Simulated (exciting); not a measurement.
Runs of exciting sodium on HfS2. Symmetry: P-3m1, No. 164, trigonal system. The conventional cell has a = 3.640 Å, b = 3.640 Å, c = 6.056 Å, α = 90.00°, β = 90.00°, γ = 120.00°. Hf (site symmetry -3m) is surrounded by 6 S at 2.54 Å. S (site symmetry 3m) has 3 Hf at 2.54 Å as nearest neighbours. The cell is a database's computed one.

| task | level | smearing | outputlevel | epsengy | epspot | maxscl | DOS window about the Fermi level (Ha) | rgkmax | gap on the mesh (eV) |
| --- | --- | --- | --- | --- | --- | --- | --- | --- | --- |
| electric field gradients | XPBE+TS | methfessel-paxton 0.05 eV | low | 1e-06 Ha | 1e-06 Ha | 80 | - | 7.5 | 1.23 |
| real-space fields | BLYP | fermi-dirac 0.1 eV | normal | 1e-06 Ha | 1e-06 Ha | 80 | - | 6.5 | (b) |
| density of states | LDA | fermi-dirac 0.136 eV | normal | 1e-05 Ha | 1e-05 Ha | 60 | [-0.4, 0.4] Ha | 6.5 | 1.05 |
| band structure | RPBE | methfessel-paxton 0.0272 eV | low | 1e-06 Ha | 1e-06 Ha | 80 | - | 6.5 | 1.26 |
| band structure | LDA | fermi-dirac 0.05 eV | high | 1e-05 Ha | 1e-05 Ha | 60 | - | 7.5 | (a) |

Alike in all rows: potentials or basis all-electron LAPW+lo, shipped species files, valence relativity iora*; no spin polarisation; cell as given; k mesh 8 × 8 × 5.

Problem. Fill in the values left out.

Solution. (a) 1.04; (b) 1.24.

Caveats: spin-orbit coupling is left out, which moves the levels of the heavy elements; an odd mesh through Γ misses points on the zone boundary, where band edges often lie (some runs); the tetrahedron DOS on this energy grid can lose part of the weight of narrow d or f bands (some runs); the dispersion energy is computed afterwards and isn't part of the total energy (some runs); EFG.OUT prints the tensor in atomic units and with the sign opposite to the usual one (some runs).

A k mesh can miss the band edges, and the runs leave out spin-orbit coupling on Hf.

Runs at the PBE level aren't shown here.

Timing: 5 timed runs behind this (inputs of 3 atoms) needed 2.3 to 5 min of wall time each (median 2.8 min), on one thread of various Arm Neoverse and Intel Xeon processors. Among them: RPBE band structure, 2.7 min; LDA band structure, 5 min. Launch command of the longest: `OMP_NUM_THREADS=1 exciting_smp`. Each time covers all that its run computed. The hosts were shared with other jobs.
